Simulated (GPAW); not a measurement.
Wanted: an ASE script for a GPAW 26.7.0 run.

```yaml
Task: relaxation of cell and atoms
Functional: PBEsol
Dispersion: D4
Potentials_or_basis: PAW data sets generated in the run's folder for this functional
Cutoff: 600 eV
Basis: pw
k_mesh: 8 × 8 × 5
Occupations: fermi-dirac, width 0.05 eV
Spin: no spin polarisation
Maxiter: 150
Optimizer: BFGS
Fmax: 0.02 eV/Å
Max_steps: 60
Convergence: density=1e-05 forces=0.0001
```

The system is Ir.

```
CELL_PARAMETERS angstrom
2.75138 0.00000 0.00000
-1.37569 2.38276 0.00000
0.00000 0.00000 4.46229
ATOMIC_POSITIONS crystal
Ir 0.33333 0.66667 0.25000
Ir 0.66667 0.33333 0.75000
```

This isn't the form of Ir at room conditions, which is fcc.

One way to write it, as run:

run.py

```python
from ase import Atoms
from ase.calculators.mixing import SumCalculator
from ase.filters import FrechetCellFilter
from ase.io import write
from ase.optimize import BFGS
from dftd4.ase import DFTD4
from gpaw import GPAW, PW, setup_paths

setup_paths.insert(0, '.')

atoms = Atoms(['Ir', 'Ir'],
              cell=[[2.7513778946, 0.0, 0.0],
                    [-1.3756889473, 2.3827631521, 0.0],
                    [0.0, 0.0, 4.46229]],
              scaled_positions=[[0.3333333333, 0.6666666667, 0.25],
                                [0.6666666667, 0.3333333333, 0.75]],
              pbc=True)

calc = GPAW(mode=PW(600),
            xc='PBEsol',
            kpts={'size': (8, 8, 5), 'gamma': True},
            occupations={'name': 'fermi-dirac', 'width': 0.05},
            nbands=28,
            convergence={'density': 1e-05, 'forces': 0.0001},
            maxiter=150,
            txt='gpaw.txt')
atoms.calc = SumCalculator([calc, DFTD4(method='pbesol')])
opt = BFGS(FrechetCellFilter(atoms), trajectory='relax.traj', logfile='-')
done = opt.run(fmax=0.02, steps=60)
calc.write('gs.gpw')
write('result.traj', atoms)
print('Converged:', done)
print('Cell:', atoms.cell.cellpar().round(4))
print('Volume:', round(atoms.get_volume(), 4))
print(atoms.get_scaled_positions().round(5))
```

Potentials or basis: PAW data sets generated in the run's folder for this functional, pw.

Command:

```sh
$ gpaw-setup -f PBEsol Ir
$ OMP_NUM_THREADS=1 python run.py
```

It gave:

```json
{
  "Relaxed volume": "13.91 Å³/atom",
  "Relaxed cell": "a = 2.709 Å, b = 2.709 Å, c = 4.376 Å, α = 90.00°, β = 90.00°, γ = 120.00°",
  "Space group after relaxing (to 0.05 Å)": "P6_3/mmc (No. 194)",
  "Energy gained by relaxing": "41.8 meV/atom",
  "Ionic steps": "6",
  "Pressure after relaxing": "-0.1 GPa",
  "Band gap on the k mesh": "none (metal or under the smearing width)",
  "Dispersion energy per atom": "-0.547 eV"
}
```

Caveat: the real-space grid changes only in steps as the cell moves; pairwise dispersion overbinds metals, which lowers pressure and volume.

It took 63 s on 1 thread of AMD EPYC 7R43 64-Core Processor (Zen 3), with other jobs on the host, peak memory 0.23 GiB.
